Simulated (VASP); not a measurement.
# ZrSe2 (P-3m1) in VASP: a series of runs, part 2 of 3

VASP 6.6.1. Earlier steps stand in the parts before.

### 3 Band structure, PBE

Contents of POSCAR:

```
ZrSe2
1.0
    3.7980000000      0.0000000000      0.0000000000
   -1.8990000000      3.2891644836      0.0000000000
    0.0000000000      0.0000000000      6.1920000000
Zr Se
1 2
Direct
    0.0000000000      0.0000000000      0.0000000000
    0.6666666667      0.3333333333      0.7500000000
    0.3333333333      0.6666666667      0.2500000000
```

Contents of INCAR.step1:

```
ALGO = Normal
EDIFF = 1E-6
ENCUT = 520
GGA = PE
ISIF = 2
ISMEAR = 0
LASPH = T
LCHARG = T
LMAXMIX = 4
LREAL = F
LWAVE = F
NBANDS = 19
NELM = 100
PREC = Accurate
SIGMA = 0.02
```

Contents of KPOINTS.step1:

```
k-points
0
Gamma
  8 8 6
```

Contents of INCAR.step2:

```
ALGO = Normal
EDIFF = 1E-6
ENCUT = 520
GGA = PE
ICHARG = 11
ISIF = 2
ISMEAR = 0
LASPH = T
LCHARG = F
LMAXMIX = 4
LREAL = F
LWAVE = F
NBANDS = 19
NELM = 100
PREC = Accurate
SIGMA = 0.05
```

Contents of KPOINTS.step2:

```
path GMKGALHA,LM,KH
20
line-mode
reciprocal
 0.0000000000  0.0000000000  0.0000000000  G
 0.5000000000  0.0000000000  0.0000000000  M

 0.5000000000  0.0000000000  0.0000000000  M
 0.3333333333  0.3333333333  0.0000000000  K

 0.3333333333  0.3333333333  0.0000000000  K
 0.0000000000  0.0000000000  0.0000000000  G

 0.0000000000  0.0000000000  0.0000000000  G
 0.0000000000  0.0000000000  0.5000000000  A

 0.0000000000  0.0000000000  0.5000000000  A
 0.5000000000  0.0000000000  0.5000000000  L

 0.5000000000  0.0000000000  0.5000000000  L
 0.3333333333  0.3333333333  0.5000000000  H

 0.3333333333  0.3333333333  0.5000000000  H
 0.0000000000  0.0000000000  0.5000000000  A

 0.5000000000  0.0000000000  0.5000000000  L
 0.5000000000  0.0000000000  0.0000000000  M

 0.3333333333  0.3333333333  0.0000000000  K
 0.3333333333  0.3333333333  0.5000000000  H
```

Potentials or basis: VASP PAW PBE potentials, release 64 (Zr_sv, Se).

Run with:

```sh
cat potpaw_PBE.64/Zr_sv/POTCAR potpaw_PBE.64/Se/POTCAR > POTCAR
cp INCAR.step1 INCAR
cp KPOINTS.step1 KPOINTS
mpirun -np 1 vasp_std > vasp.out
cp INCAR.step2 INCAR
cp KPOINTS.step2 KPOINTS
mpirun -np 1 vasp_std > vasp.out
```

OUTCAR:

```text
EDIFF = 1E-6
   ENCUT = 520
   GGA = PE
   ICHARG = 11
   ISIF = 2
   ISMEAR = 0
   LASPH = T
   LREAL = F
   NELM = 100
   PREC = Accurate

 ion  position               nearest neighbor table
   1  0.000  0.000  0.000-   2 2.68   3 2.68   2 2.68   3 2.68   2 2.68   3 2.68
   2  0.667  0.333  0.750-   1 2.68   1 2.68   1 2.68
   3  0.333  0.667  0.250-   1 2.68   1 2.68   1 2.68

  LATTYP: Found a hexagonal cell.
 ALAT       =     3.7980000000
 C/A-ratio  =     1.6303317536

  Lattice vectors:

 A1 = (   3.7980000000,   0.0000000000,   0.0000000000)
 A2 = (  -1.8990000000,   3.2891644836,   0.0000000000)
 A3 = (   0.0000000000,   0.0000000000,   6.1920000000)

Analysis of symmetry for initial positions (statically):
=====================================================================
 Subroutine PRICEL returns:
 Original cell was already a primitive cell.

 Routine SETGRP: Setting up the symmetry group for a
 hexagonal supercell.

[... 157 lines left out ...]
  free energy    TOTEN  =       -18.88751648 eV

  energy without entropy =      -18.88751647  energy(sigma->0) =      -18.88751647

 E-fermi :   4.4320     XC(G=0):  -9.4477

 val. band max:        4.2475187112   @ k =   0.0351   0.0351   0.0000
 cond. band min:       4.6151382654   @ k =   0.5000   0.0000   0.5000
 fundamental gap:      0.3676195542
 Fermi energy:         4.4320460335

 k-point     1 :       0.0000    0.0000    0.0000
  band No.  band energies     occupation
      1     -45.2303      2.00000
      2     -23.2824      2.00000
      3     -23.1705      2.00000
      4     -23.1705      2.00000
      5      -8.9662      2.00000
      6      -7.7099      2.00000
[... 505 lines left out ...]
      6      -7.7169      2.00000
[... 11 lines left out ...]
     18      10.4038      0.00000
     19      11.4368      0.00000

 [... further k-points ...]

------------------------ aborting loop because EDIFF is reached ----------------------------------------

  FORCE on cell =-STRESS in cart. coord.  units (eV):
  Direction    XX          YY          ZZ          XY          YZ          ZX
  --------------------------------------------------------------------------------------
  -------------------------------------------------------------------------------------
  Total        2.6490910      2.6490910      1.8690794     -0.0000000      0.0000000      0.0000000
  in kB       54.8701271     54.8701271     38.7138911     -0.0000000      0.0000000      0.0000000
  external PRESSURE =      49.4847151 kB  Pullay stress =       0.0000000 kB

 VOLUME and BASIS-vectors are now :
 -----------------------------------------------------------------------------
  energy-cutoff  :      520.00
  volume of cell :       77.35
      direct lattice vectors                 reciprocal lattice vectors
     3.798000000  0.000000000  0.000000000     0.263296472  0.152014289  0.000000000
    -1.899000000  3.289164484  0.000000000     0.000000000  0.304028578  0.000000000
     0.000000000  0.000000000  6.192000000     0.000000000  0.000000000  0.161498708

 POSITION                                       TOTAL-FORCE (eV/Angst)
 -----------------------------------------------------------------------------------
      0.00000      0.00000      0.00000         0.000000      0.000000      0.000000
      1.89900      1.09639      4.64400        -0.000000     -0.000000     -0.136171
     -0.00000      2.19278      1.54800         0.000000      0.000000      0.136171
 -----------------------------------------------------------------------------------
    total drift:                               -0.000000     -0.000000     -0.000000

  FREE ENERGIE OF THE ION-ELECTRON SYSTEM (eV)
  ---------------------------------------------------
  free  energy   TOTEN  =       -18.8875164756 eV

  energy  without entropy=      -18.8875164736  energy(sigma->0) =      -18.88751647
```

OUTCAR.step1:

```text
EDIFF = 1E-6
   ENCUT = 520
   GGA = PE
   ISIF = 2
[... 756 lines left out ...]
      0.00000      0.00000      0.00000        -0.000000      0.000000      0.000000
      1.89900      1.09639      4.64400         0.000000      0.000000     -0.300678
     -0.00000      2.19278      1.54800        -0.000000      0.000000      0.300678
 -----------------------------------------------------------------------------------
    total drift:                               -0.000000     -0.000000     -0.000000

  FREE ENERGIE OF THE ION-ELECTRON SYSTEM (eV)
  ---------------------------------------------------
  free  energy   TOTEN  =       -19.5650104401 eV

  energy  without entropy=      -19.5650104401  energy(sigma->0) =      -19.56501044
```

Wall time 2.7 min (1 thread of Intel Xeon Platinum 8259CL at 2.50GHz (Skylake/Cascade Lake), shared host); peak memory 0.37 GiB.

What came out:

```
Band gap on the k mesh  : 0.37 eV, indirect (least direct gap 1.05 eV)
Band gap along the path : 0.37 eV, indirect (least direct gap 1.05 eV)
```

Levels at the corners of the path, in eV from the valence-band top:
| point | band 8 | band 9 | band 10 | band 11 | band 12 | band 13 | band 14 | band 15 | band 16 | band 17 |
| --- | --- | --- | --- | --- | --- | --- | --- | --- | --- | --- |
| Γ | -2.74 | -2.74 | -0.06 | -0.06 | -0.01 | 1.05 | 1.05 | 1.58 | 4.33 | 4.33 |
| M | -2.94 | -2.68 | -2.51 | -2.14 | -1.37 | 0.57 | 2.51 | 2.85 | 4.85 | 5.06 |
| M | -2.94 | -2.68 | -2.51 | -2.14 | -1.37 | 0.57 | 2.51 | 2.85 | 4.85 | 5.06 |
| K | -3.56 | -3.56 | -2.32 | -2.32 | -1.75 | 1.69 | 2.60 | 2.60 | 4.07 | 4.07 |
| K | -3.56 | -3.56 | -2.32 | -2.32 | -1.75 | 1.69 | 2.60 | 2.60 | 4.07 | 4.07 |
| Γ | -2.74 | -2.74 | -0.06 | -0.06 | -0.01 | 1.05 | 1.05 | 1.58 | 4.33 | 4.33 |
| Γ | -2.74 | -2.74 | -0.06 | -0.06 | -0.01 | 1.05 | 1.05 | 1.58 | 4.33 | 4.33 |
| A | -2.69 | -2.69 | -2.06 | -0.23 | -0.23 | 1.02 | 1.02 | 1.96 | 4.72 | 4.72 |
| A | -2.69 | -2.69 | -2.06 | -0.23 | -0.23 | 1.02 | 1.02 | 1.96 | 4.72 | 4.72 |
| L | -3.60 | -2.68 | -2.53 | -1.06 | -0.99 | 0.37 | 2.50 | 2.83 | 4.49 | 4.99 |
| L | -3.60 | -2.68 | -2.53 | -1.06 | -0.99 | 0.37 | 2.50 | 2.83 | 4.49 | 4.99 |
| H | -3.72 | -3.36 | -2.36 | -2.01 | -2.01 | 1.75 | 2.20 | 2.20 | 4.86 | 4.86 |
| H | -3.72 | -3.36 | -2.36 | -2.01 | -2.01 | 1.75 | 2.20 | 2.20 | 4.86 | 4.86 |
| A | -2.69 | -2.69 | -2.06 | -0.23 | -0.23 | 1.02 | 1.02 | 1.96 | 4.72 | 4.72 |
| L | -3.60 | -2.68 | -2.53 | -1.06 | -0.99 | 0.37 | 2.50 | 2.83 | 4.49 | 4.99 |
| M | -2.94 | -2.68 | -2.51 | -2.14 | -1.37 | 0.57 | 2.51 | 2.85 | 4.85 | 5.06 |
| K | -3.56 | -3.56 | -2.32 | -2.32 | -1.75 | 1.69 | 2.60 | 2.60 | 4.07 | 4.07 |
| H | -3.72 | -3.36 | -2.36 | -2.01 | -2.01 | 1.75 | 2.20 | 2.20 | 4.86 | 4.86 |

Caveat: the log is that of the step along the path at fixed density, whose energy, stress, charges and moments have no meaning; this functional lacks dispersion, which binds the layers, so the pressure and a relaxed spacing across them are unreliable.

(Continued in part 3 of 3.)
